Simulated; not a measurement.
Input, command and steps of a relaxation.

```yaml
crystal:
  lattice:
    - [5.1353410209, 0.0, 0.0]
    - [-2.5676705105, 4.4473357812, 0.0]
    - [0.0, 0.0, 14.23533773]
  atoms:
    - { symbol: Ti, position: [0.66173259, 0.66127176, 0.25553414] }
    - { symbol: Ti, position: [0.66220765, 0.66213145, 0.92153973] }
    - { symbol: Ti, position: [0.66720047, 0.99473857, 0.41146647] }
    - { symbol: Ti, position: [0.66720047, 0.67246191, 0.58853353] }
    - { symbol: Ti, position: [0.33786855, 0.33779235, 0.07846027] }
    - { symbol: Ti, position: [0.66220765, 7.621e-05, 0.07846027] }
    - { symbol: Ti, position: [0.33786855, 7.621e-05, 0.92153973] }
    - { symbol: Ti, position: [0.99953916, 0.66127176, 0.74446586] }
    - { symbol: Ti, position: [0.00526143, 0.67246191, 0.41146647] }
    - { symbol: Ti, position: [0.99953916, 0.33826741, 0.25553414] }
    - { symbol: Ti, position: [0.33872824, 0.00046084, 0.25553414] }
    - { symbol: Ti, position: [0.00526143, 0.33279953, 0.58853353] }
    - { symbol: Ti, position: [0.66173259, 0.00046084, 0.74446586] }
    - { symbol: Ti, position: [0.99992379, 0.33779235, 0.92153973] }
    - { symbol: Ti, position: [0.99992379, 0.66213145, 0.07846027] }
    - { symbol: Ti, position: [0.33872824, 0.33826741, 0.74446586] }
    - { symbol: Ti, position: [0.32753809, 0.99473857, 0.58853353] }
    - { symbol: Ti, position: [0.32753809, 0.33279953, 0.41146647] }
    - { symbol: O, position: [0.33333333, 0.66666667, 0.1667908] }
    - { symbol: O, position: [0.66666667, 0.33333333, 0.83305533] }
    - { symbol: O, position: [0.66666667, 0.33333333, 0.16694467] }
    - { symbol: O, position: [0.33333333, 0.66666667, 0.8332092] }
    - { symbol: O, position: [0.0, 0.0, 0.5] }
    - { symbol: O, position: [0.33333333, 0.66666667, 0.5] }
basis:
  ecutwfc: 500
kpoints:
  mp_grid: { grid: [12, 12, 4] }
hamiltonian:
  xc: r2scan
scf:
  occupations: { method: gaussian, width: 0.1 }
output:
  forces: true
  stress: true
  eigenvalues: true
  write_density: true
  write_potential: true
  elf: true
  volumetric_format: npy
relax:
  adjacent_minimum: "off"
  f_tol: 0.005
  max_steps: 80
  cell: { stress_tol: 0.05 }
```

```bash
dft run input.yaml --threads 4 --pin off --max-ram 10240MiB --backend cpu --events-out ev --progress --plain --runs-dir out
```

Theory: DFT r2SCAN, scalar-relativistic, plane waves, PAW.

Of 7 frames 6 are shown, positions in Å and forces in eV/Å; the SCF threshold varies from step to step. Steps run on the plane waves of an earlier cell, with a Pulay correction in the pressure. The basis is chosen afresh for the last frame, the zero of the energies, and at times for earlier ones too; energy and pressure can step there, also at an unchanged geometry. Where two frames share a geometry here, they differ by under 2 meV/atom and 0.3 GPa. The mark taken_back stands on steps that the optimiser undid.

```xyz
24
Lattice="5.1353 0.0000 0.0000 -2.5677 4.4473 0.0000 0.0000 0.0000 14.2353" Properties=species:S:1:pos:R:3:forces:R:3 pbc="T T T" step=1 free_energy_over_end_meV_per_atom=0.26 pressure_GPa=-0.62
Ti    1.7003    2.9409    3.6376   -0.0391   -0.0654   -0.0577
Ti    1.7005    2.9447   13.1184   -0.0407   -0.0688   -0.0626
Ti    0.8721    4.4239    5.8574    0.0327   -0.0635    0.0590
Ti    1.6996    2.9907    8.3780   -0.0387    0.0601   -0.0590
Ti    0.8677    1.5023    1.1169    0.0392    0.0696    0.0626
Ti    3.4005    0.0003    1.1169   -0.0799   -0.0009    0.0626
Ti    1.7349    0.0003   13.1184    0.0799   -0.0009   -0.0626
Ti    3.4350    2.9409   10.5977    0.0391   -0.0654    0.0577
Ti   -1.6996    2.9907    5.8574    0.0387    0.0601    0.0590
Ti    4.2644    1.5044    3.6376   -0.0371    0.0665   -0.0577
Ti    1.7383    0.0020    3.6376    0.0762   -0.0011   -0.0577
Ti   -0.8275    1.4801    8.3780    0.0714    0.0034   -0.0590
Ti    3.3970    0.0020   10.5977   -0.0762   -0.0011    0.0577
Ti    4.2676    1.5023   13.1184   -0.0392    0.0696   -0.0626
Ti    3.4348    2.9447    1.1169    0.0407   -0.0688    0.0626
Ti    0.8709    1.5044   10.5977    0.0371    0.0665    0.0577
Ti   -0.8721    4.4239    8.3780   -0.0327   -0.0635   -0.0590
Ti    0.8275    1.4801    5.8574   -0.0714    0.0034    0.0590
O     0.0000    2.9649    2.3743    0.0000    0.0000   -0.0024
O     2.5677    1.4824   11.8588    0.0000    0.0000    0.0014
O     2.5677    1.4824    2.3765    0.0000    0.0000   -0.0014
O     0.0000    2.9649   11.8610    0.0000    0.0000    0.0024
O     0.0000    0.0000    7.1177    0.0000    0.0000    0.0000
O     0.0000    2.9649    7.1177    0.0000    0.0000    0.0000
24
Lattice="5.1308 0.0000 0.0000 -2.5654 4.4434 0.0000 0.0000 0.0000 14.2486" Properties=species:S:1:pos:R:3:forces:R:3 pbc="T T T" step=2 free_energy_over_end_meV_per_atom=0.09 pressure_GPa=-0.27
Ti    1.6954    2.9322    3.6408    0.0203    0.0280   -0.0270
Ti    1.6957    2.9365   13.1288    0.0206    0.0341   -0.0202
Ti    0.8745    4.4146    5.8641   -0.0069    0.0248    0.0266
Ti    1.6950    2.9934    8.3845    0.0180   -0.0184   -0.0266
Ti    0.8701    1.5067    1.1198   -0.0192   -0.0349    0.0202
Ti    3.3910    0.0002    1.1198    0.0398    0.0008    0.0202
Ti    1.7399    0.0002   13.1288   -0.0398    0.0008   -0.0202
Ti    3.4354    2.9322   10.6078   -0.0203    0.0280    0.0270
Ti   -1.6950    2.9934    5.8641   -0.0180   -0.0184    0.0266
Ti    4.2570    1.5091    3.6408    0.0141   -0.0315   -0.0270
Ti    1.7438    0.0022    3.6408   -0.0344    0.0035   -0.0270
Ti   -0.8205    1.4788    8.3845   -0.0249   -0.0064   -0.0266
Ti    3.3870    0.0022   10.6078    0.0344    0.0035    0.0270
Ti    4.2607    1.5067   13.1288    0.0192   -0.0349   -0.0202
Ti    3.4351    2.9365    1.1198   -0.0206    0.0341    0.0202
Ti    0.8738    1.5091   10.6078   -0.0141   -0.0315    0.0270
Ti   -0.8745    4.4146    8.3845    0.0069    0.0248   -0.0266
Ti    0.8205    1.4788    5.8641    0.0249   -0.0064    0.0266
O     0.0000    2.9623    2.3773    0.0000    0.0000   -0.0056
O     2.5654    1.4811   11.8693    0.0000    0.0000    0.0052
O     2.5654    1.4811    2.3792    0.0000    0.0000   -0.0052
O     0.0000    2.9623   11.8713    0.0000    0.0000    0.0056
O     0.0000    0.0000    7.1243    0.0000    0.0000    0.0000
O     0.0000    2.9623    7.1243    0.0000    0.0000    0.0000
24
Lattice="5.1290 0.0000 0.0000 -2.5645 4.4419 0.0000 0.0000 0.0000 14.2256" Properties=species:S:1:pos:R:3:forces:R:3 pbc="T T T" step=3 free_energy_over_end_meV_per_atom=-0.02 pressure_GPa=0.06
Ti    1.6963    2.9336    3.6330    0.0009   -0.0009   -0.0098
Ti    1.6965    2.9379   13.1071   -0.0001   -0.0009   -0.0132
Ti    0.8731    4.4152    5.8556    0.0018   -0.0004    0.0110
Ti    1.6957    2.9904    8.3700    0.0006    0.0018   -0.0110
Ti    0.8684    1.5037    1.1185    0.0007    0.0006    0.0132
Ti    3.3926    0.0003    1.1185   -0.0009    0.0003    0.0132
Ti    1.7364    0.0003   13.1071    0.0009    0.0003   -0.0132
Ti    3.4328    2.9336   10.5926   -0.0009   -0.0009    0.0098
Ti   -1.6957    2.9904    5.8556   -0.0006    0.0018    0.0110
Ti    4.2570    1.5061    3.6330   -0.0012   -0.0003   -0.0098
Ti    1.7403    0.0022    3.6330    0.0004    0.0012   -0.0098
Ti   -0.8226    1.4782    8.3700    0.0013   -0.0014   -0.0110
Ti    3.3887    0.0022   10.5926   -0.0004    0.0012    0.0098
Ti    4.2606    1.5037   13.1071   -0.0007    0.0006   -0.0132
Ti    3.4325    2.9379    1.1185    0.0001   -0.0009    0.0132
Ti    0.8720    1.5061   10.5926    0.0012   -0.0003    0.0098
Ti   -0.8731    4.4152    8.3700   -0.0018   -0.0004   -0.0110
Ti    0.8226    1.4782    5.8556   -0.0013   -0.0014    0.0110
O     0.0000    2.9612    2.3726    0.0000    0.0000   -0.0008
O     2.5645    1.4806   11.8510    0.0000    0.0000    0.0014
O     2.5645    1.4806    2.3746    0.0000    0.0000   -0.0014
O     0.0000    2.9612   11.8530    0.0000    0.0000    0.0008
O     0.0000    0.0000    7.1128    0.0000    0.0000    0.0000
O     0.0000    2.9612    7.1128    0.0000    0.0000    0.0000
24
Lattice="5.1307 0.0000 0.0000 -2.5654 4.4434 0.0000 0.0000 0.0000 14.2209" Properties=species:S:1:pos:R:3:forces:R:3 pbc="T T T" step=4 free_energy_over_end_meV_per_atom=-0.02 pressure_GPa=0.02
Ti    1.6968    2.9345    3.6315   -0.0003    0.0001   -0.0056
Ti    1.6971    2.9388   13.1021   -0.0002   -0.0006   -0.0074
Ti    0.8735    4.4165    5.8542   -0.0002   -0.0004    0.0059
Ti    1.6962    2.9916    8.3667   -0.0004    0.0000   -0.0059
Ti    0.8688    1.5042    1.1188    0.0004    0.0005    0.0074
Ti    3.3936    0.0003    1.1188   -0.0006    0.0001    0.0074
Ti    1.7371    0.0003   13.1021    0.0006    0.0001   -0.0074
Ti    3.4339    2.9345   10.5894    0.0003    0.0001    0.0056
Ti   -1.6962    2.9916    5.8542    0.0004    0.0000    0.0059
Ti    4.2583    1.5066    3.6315    0.0002    0.0002   -0.0056
Ti    1.7410    0.0023    3.6315    0.0001   -0.0003   -0.0056
Ti   -0.8227    1.4786    8.3667    0.0002    0.0004   -0.0059
Ti    3.3897    0.0023   10.5894   -0.0001   -0.0003    0.0056
Ti    4.2619    1.5042   13.1021   -0.0004    0.0005   -0.0074
Ti    3.4337    2.9388    1.1188    0.0002   -0.0006    0.0074
Ti    0.8725    1.5066   10.5894   -0.0002    0.0002    0.0056
Ti   -0.8735    4.4165    8.3667    0.0002   -0.0004   -0.0059
Ti    0.8227    1.4786    5.8542   -0.0002    0.0004    0.0059
O     0.0000    2.9622    2.3719    0.0000    0.0000   -0.0008
O     2.5654    1.4811   11.8470    0.0000    0.0000    0.0012
O     2.5654    1.4811    2.3739    0.0000    0.0000   -0.0012
O     0.0000    2.9622   11.8489    0.0000    0.0000    0.0008
O     0.0000    0.0000    7.1104    0.0000    0.0000    0.0000
O     0.0000    2.9622    7.1104    0.0000    0.0000    0.0000
24
Lattice="5.1308 0.0000 0.0000 -2.5654 4.4434 0.0000 0.0000 0.0000 14.2437" Properties=species:S:1:pos:R:3:forces:R:3 pbc="T T T" step=5 free_energy_over_end_meV_per_atom=0.09 pressure_GPa=-0.25 taken_back
Ti    1.6964    2.9359    3.6346    0.0131   -0.0231    0.0428
Ti    1.6982    2.9388   13.1193   -0.0211    0.0064    0.0534
Ti    0.8731    4.4172    5.8667    0.0051   -0.0051   -0.0451
Ti    1.6965    2.9910    8.3770   -0.0019    0.0070    0.0451
Ti    0.8695    1.5034    1.1244   -0.0161    0.0151   -0.0534
Ti    3.3941    0.0013    1.1244   -0.0050   -0.0215   -0.0534
Ti    1.7367    0.0013   13.1193    0.0050   -0.0215    0.0534
Ti    3.4345    2.9359   10.6091   -0.0131   -0.0231   -0.0428
Ti   -1.6965    2.9910    5.8667    0.0019    0.0070   -0.0451
Ti    4.2598    1.5064    3.6346   -0.0266    0.0002    0.0428
Ti    1.7401    0.0012    3.6346    0.0134    0.0229    0.0428
Ti   -0.8234    1.4787    8.3770    0.0070   -0.0019    0.0451
Ti    3.3907    0.0012   10.6091   -0.0134    0.0229   -0.0428
Ti    4.2614    1.5034   13.1193    0.0161    0.0151    0.0534
Ti    3.4327    2.9388    1.1244    0.0211    0.0064   -0.0534
Ti    0.8711    1.5064   10.6091    0.0266    0.0002   -0.0428
Ti   -0.8731    4.4172    8.3770   -0.0051   -0.0051    0.0451
Ti    0.8234    1.4787    5.8667   -0.0070   -0.0019   -0.0451
O     0.0000    2.9623    2.3766    0.0000    0.0000   -0.0083
O     2.5654    1.4811   11.8670    0.0000    0.0000   -0.0204
O     2.5654    1.4811    2.3767    0.0000    0.0000    0.0204
O     0.0000    2.9623   11.8671    0.0000    0.0000    0.0083
O     0.0000    0.0000    7.1219    0.0000    0.0000    0.0000
O     0.0000    2.9623    7.1219    0.0000    0.0000    0.0000
24
Lattice="5.1309 0.0000 0.0000 -2.5655 4.4435 0.0000 0.0000 0.0000 14.2216" Properties=species:S:1:pos:R:3:forces:R:3 pbc="T T T" step=7 free_energy_over_end_meV_per_atom=0.00 pressure_GPa=0.00
Ti    1.6969    2.9346    3.6313    0.0001    0.0000    0.0000
Ti    1.6971    2.9389   13.1022   -0.0001    0.0000    0.0001
Ti    0.8735    4.4167    5.8548    0.0000    0.0001    0.0001
Ti    1.6962    2.9917    8.3667    0.0001    0.0000   -0.0001
Ti    0.8688    1.5043    1.1193   -0.0001    0.0000   -0.0001
Ti    3.3937    0.0003    1.1193    0.0000   -0.0001   -0.0001
Ti    1.7372    0.0003   13.1022    0.0000   -0.0001    0.0001
Ti    3.4341    2.9346   10.5902   -0.0001    0.0000    0.0000
Ti   -1.6962    2.9917    5.8548   -0.0001    0.0000    0.0001
Ti    4.2584    1.5067    3.6313   -0.0001   -0.0001    0.0000
Ti    1.7411    0.0023    3.6313    0.0000    0.0001    0.0000
Ti   -0.8227    1.4787    8.3667   -0.0001   -0.0001   -0.0001
Ti    3.3899    0.0023   10.5902    0.0000    0.0001    0.0000
Ti    4.2621    1.5043   13.1022    0.0001    0.0000    0.0001
Ti    3.4338    2.9389    1.1193    0.0001    0.0000   -0.0001
Ti    0.8725    1.5067   10.5902    0.0001   -0.0001    0.0000
Ti   -0.8735    4.4167    8.3667    0.0000    0.0001   -0.0001
Ti    0.8227    1.4787    5.8548    0.0001   -0.0001    0.0001
O     0.0000    2.9623    2.3721    0.0000    0.0000   -0.0001
O     2.5655    1.4812   11.8476    0.0000    0.0000    0.0000
O     2.5655    1.4812    2.3739    0.0000    0.0000    0.0000
O     0.0000    2.9623   11.8495    0.0000    0.0000    0.0001
O     0.0000    0.0000    7.1108    0.0000    0.0000    0.0000
O     0.0000    2.9623    7.1108    0.0000    0.0000    0.0000
```

It took 20 min on 4 threads of Intel(R) Xeon(R) Platinum 8375C CPU @ 2.90GHz (Ice Lake), with other jobs on the host, peak memory 4.3 GiB.

Spin polarisation was left out, and a magnetic state may lie lower.